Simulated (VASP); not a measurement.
# NiH (Fm-3m) in VASP: single point with PBEsol

Aim: the single point of NiH with PBEsol.

Everything below comes from runs of VASP 6.6.1. Logs are shortened: lines on timing, memory, paths and dates and some standing lists are left out, and cuts for length are marked.

## Step 1: The structure

It takes space group Fm-3m (No. 225, cubic). Conventional cell: a = 3.677 Å, b = 3.677 Å, c = 3.677 Å, α = 90.00°, β = 90.00°, γ = 90.00°. Around Ni (site symmetry m-3m) lie 6 H at 1.84 Å. H (site symmetry m-3m) is surrounded by 6 Ni at 1.84 Å.

The cell comes from a database or a generator and needn't be the stable form of this composition.

## Step 2: Single point, PBEsol, collinear spin, typed start

The input, INCAR:

```
SYSTEM = NiH
PREC     = Accurate       ! precision mode
ENCUT    = 520            ! plane-wave cutoff, eV
EDIFF    = 1E-7           ! SCF threshold, eV
ISMEAR   = 0              ! smearing method
SIGMA    = 0.1            ! smearing width, eV
LREAL    = .FALSE.        ! projectors in reciprocal space
LASPH    = .TRUE.         ! aspherical terms in the spheres
NELM     = 150            ! most SCF steps
ALGO     = Normal         ! electronic algorithm
ISIF     = 2              ! what is computed and relaxed
LWAVE    = .FALSE.        ! write WAVECAR
LCHARG   = .FALSE.        ! write CHGCAR
ISPIN    = 2              ! spin polarisation
MAGMOM   = 2 0            ! initial moments
LORBIT   = 11             ! projections on sites
LMAXMIX  = 4              ! l up to which the mixer works
GGA      = PS             ! functional
NBANDS   = 16             ! bands
```

The input, KPOINTS:

```
Automatic mesh
0
G
  8 8 8
  0 0 0
```

The input, POSCAR:

```
NiH
1.0
    0.0000000000      1.8386712457      1.8386712457
    1.8386712457      0.0000000000      1.8386712457
    1.8386712457      1.8386712457      0.0000000000
Ni H
1 1
Direct
    0.0000000000      0.0000000000      0.0000000000
    0.5000000000      0.5000000000      0.5000000000
```

Potentials or basis: VASP PAW PBE potentials, release 64 (Ni, H).

On the command line:

```console
$ cat potpaw_PBE.64/Ni/POTCAR potpaw_PBE.64/H/POTCAR > POTCAR
$ mpirun -np 1 vasp_std > vasp.out
```

OUTCAR:

```text
SYSTEM = NiH
   PREC = Accurate
   ENCUT = 520
   EDIFF = 1E-7
   ISMEAR = 0
   LREAL = .FALSE.
   LASPH = .TRUE.
   NELM = 150
   ISIF = 2
   ISPIN = 2
   LORBIT = 11
   GGA = PS

 ion  position               nearest neighbor table
   1  0.000  0.000  0.000-   2 1.84   2 1.84   2 1.84   2 1.84   2 1.84   2 1.84
   2  0.500  0.500  0.500-   1 1.84   1 1.84   1 1.84   1 1.84   1 1.84   1 1.84

  LATTYP: Found a face centered cubic cell.
 ALAT       =     3.6773424914

  Lattice vectors:

 A1 = (   0.0000000000,   1.8386712457,   1.8386712457)
 A2 = (   1.8386712457,   0.0000000000,   1.8386712457)
 A3 = (   1.8386712457,   1.8386712457,   0.0000000000)

Analysis of symmetry for initial positions (statically):
=====================================================================
 Subroutine PRICEL returns:
 Original cell was already a primitive cell.

 Routine SETGRP: Setting up the symmetry group for a
 face centered cubic supercell.

 Subroutine GETGRP returns: Found 48 space group operations
 (whereof 48 operations were pure point group operations)
 out of a pool of 48 trial point group operations.

The static configuration has the point symmetry O_h .

Analysis of symmetry for dynamics (positions and initial velocities):
=====================================================================
 Subroutine PRICEL returns:
 Original cell was already a primitive cell.

 Routine SETGRP: Setting up the symmetry group for a
 face centered cubic supercell.

 Subroutine GETGRP returns: Found 48 space group operations
 (whereof 48 operations were pure point group operations)
 out of a pool of 48 trial point group operations.

The dynamic configuration has the point symmetry O_h .

Analysis of structural, dynamic, and magnetic symmetry:
=====================================================================
 Subroutine PRICEL returns:
 Original cell was already a primitive cell.

 Routine SETGRP: Setting up the symmetry group for a
 face centered cubic supercell.

 Subroutine GETGRP returns: Found 48 space group operations
 (whereof 48 operations were pure point group operations)
 out of a pool of 48 trial point group operations.

The overall configuration has the point symmetry O_h .

 Subroutine INISYM returns: Found 48 space group operations
 (whereof 48 operations are pure point group operations),
 and found     1 'primitive' translations

----------------------------------------------------------------------------------------

                                     Primitive cell
[... 117 lines left out ...]
   LHFCALC =     F    Hartree Fock is set to
   AEXX    =    0.0000 exact exchange contribution
   IVDW    =     0    specifies the selected vdW correction
   LEPSILON=     F    determine dielectric tensor
   LRPA    =     F    only Hartree local field effects (RPA)
 spin polarized calculation
 Gauss-broadening in eV      SIGMA  =   0.10
  energy-cutoff  :      520.00
  volume of cell :       12.43
 maximum number of plane-waves:       344
   NGX =  9   NGY =  9   NGZ =  9

 number of electron      11.0000008 magnetization       0.0692994

 number of electron      11.0000008 magnetization      -0.0001278

 Free energy of the ion-electron system (eV)
  ---------------------------------------------------
  ext. energy  EPLUGINS =         0.00000000
  ---------------------------------------------------
  free energy    TOTEN  =        -9.68627261 eV

  energy without entropy =       -9.67971192  energy(sigma->0) =       -9.68299226

 E-fermi :   9.4943     XC(G=0): -13.4881

 val. band max:        9.4921446466   @ k =   0.5000   0.2500   0.1250
 cond. band min:       9.5187894848   @ k =  -0.2500   0.2500   0.0000
 fundamental gap:      0.0266448382
 Fermi energy:         9.4942723122

 spin component 1

 k-point     1 :       0.0000    0.0000    0.0000
  band No.  band energies     occupation
      1      -3.1260      1.00000
      2       7.3286      1.00000
      3       7.3286      1.00000
      4       7.3286      1.00000
      5       8.1871      1.00000
      6       8.1871      1.00000
[... 435 lines left out ...]
      5       8.8733      1.00000
      6      10.0000      0.00000
[... 8 lines left out ...]
     15      46.6406      0.00000
     16      50.8702      0.00000

 [... further k-points ...]

 spin component 2

 k-point     1 :       0.0000    0.0000    0.0000
  band No.  band energies     occupation
      1      -3.1260      1.00000
      2       7.3284      1.00000
      3       7.3284      1.00000
      4       7.3284      1.00000
      5       8.1869      1.00000
      6       8.1869      1.00000
[... 435 lines left out ...]
      5       8.8731      1.00000
      6       9.9998      0.00000
[... 8 lines left out ...]
     15      46.6405      0.00000
     16      50.8702      0.00000

 [... further k-points ...]

------------------------ aborting loop because EDIFF is reached ----------------------------------------

  FORCE on cell =-STRESS in cart. coord.  units (eV):
  Direction    XX          YY          ZZ          XY          YZ          ZX
  --------------------------------------------------------------------------------------
  -------------------------------------------------------------------------------------
  Total       -0.0749561     -0.0749561     -0.0749561     -0.0000000     -0.0000000      0.0000000
  in kB       -9.6599589     -9.6599589     -9.6599589     -0.0000000     -0.0000000      0.0000000
  external PRESSURE =      -9.6599589 kB  Pullay stress =       0.0000000 kB

 VOLUME and BASIS-vectors are now :
 -----------------------------------------------------------------------------
  energy-cutoff  :      520.00
  volume of cell :       12.43
      direct lattice vectors                 reciprocal lattice vectors
     0.000000000  1.838671246  1.838671246    -0.271935508  0.271935508  0.271935508
     1.838671246  0.000000000  1.838671246     0.271935508 -0.271935508  0.271935508
     1.838671246  1.838671246  0.000000000     0.271935508  0.271935508 -0.271935508

 POSITION                                       TOTAL-FORCE (eV/Angst)
 -----------------------------------------------------------------------------------
      0.00000      0.00000      0.00000         0.000000      0.000000      0.000000
      1.83867      1.83867      1.83867         0.000000      0.000000      0.000000
 -----------------------------------------------------------------------------------
    total drift:                                0.000000     -0.000000     -0.000000

  FREE ENERGIE OF THE ION-ELECTRON SYSTEM (eV)
  ---------------------------------------------------
  free  energy   TOTEN  =        -9.6862726056 eV

  energy  without entropy=       -9.6797119238  energy(sigma->0) =       -9.68299226

 total charge

# of ion       s       p       d       tot
------------------------------------------
    1        0.418   0.543   8.511   9.472
    2        0.489   0.038   0.000   0.527
--------------------------------------------------
tot          0.907   0.581   8.511   9.999

 magnetization (x)

# of ion       s       p       d       tot
------------------------------------------
    1       -0.000  -0.000  -0.000  -0.000
    2        0.000   0.000   0.000   0.000
--------------------------------------------------
tot          0.000   0.000  -0.000  -0.000
```

It took 7 s on 1 thread of Intel Xeon 6975P-C (Granite Rapids), shared host; peak memory 0.13 GiB.

What came out:

```
Free energy                                           : -9.6863 eV
Pressure                                              : -1.0 GPa
Band gap on the k mesh                                : none (metal or under the smearing width)
Net moment                                            : 0.00 μB per cell
Valence electrons inside the program's atomic spheres : Ni 9.47; H 0.53
```

Levels at points of the mesh, in eV from the Fermi level:
Spin up:
| k point | band 2 | band 3 | band 4 | band 5 | band 6 | band 7 | band 8 | band 9 | band 10 | band 11 |
| --- | --- | --- | --- | --- | --- | --- | --- | --- | --- | --- |
| (0.00, 0.00, 0.00) | -2.17 | -2.17 | -2.17 | -1.31 | -1.31 | 15.03 | 21.15 | 21.23 | 21.23 | 21.23 |
| (0.50, 0.00, 0.00) | -5.09 | -2.42 | -2.42 | -0.57 | -0.57 | 3.73 | 12.81 | 20.73 | 20.73 | 22.04 |
| (0.50, 0.50, 0.00) | -3.84 | -0.66 | -0.34 | -0.34 | 0.23 | 3.75 | 10.88 | 10.88 | 14.28 | 16.98 |
Spin down:
| k point | band 2 | band 3 | band 4 | band 5 | band 6 | band 7 | band 8 | band 9 | band 10 | band 11 |
| --- | --- | --- | --- | --- | --- | --- | --- | --- | --- | --- |
| (0.00, 0.00, 0.00) | -2.17 | -2.17 | -2.17 | -1.31 | -1.31 | 15.03 | 21.15 | 21.23 | 21.23 | 21.23 |
| (0.50, 0.00, 0.00) | -5.09 | -2.42 | -2.42 | -0.57 | -0.57 | 3.73 | 12.81 | 20.73 | 20.73 | 22.04 |
| (0.50, 0.50, 0.00) | -3.84 | -0.66 | -0.34 | -0.34 | 0.23 | 3.75 | 10.88 | 10.88 | 14.28 | 16.98 |

Caveat: the k mesh is coarse (spacing up to 0.37 Å⁻¹), so the values aren't converged; the starting moments collapsed, and a magnetic state may lie lower; the PAW data sets were made with another functional, which shifts forces and pressure a little.
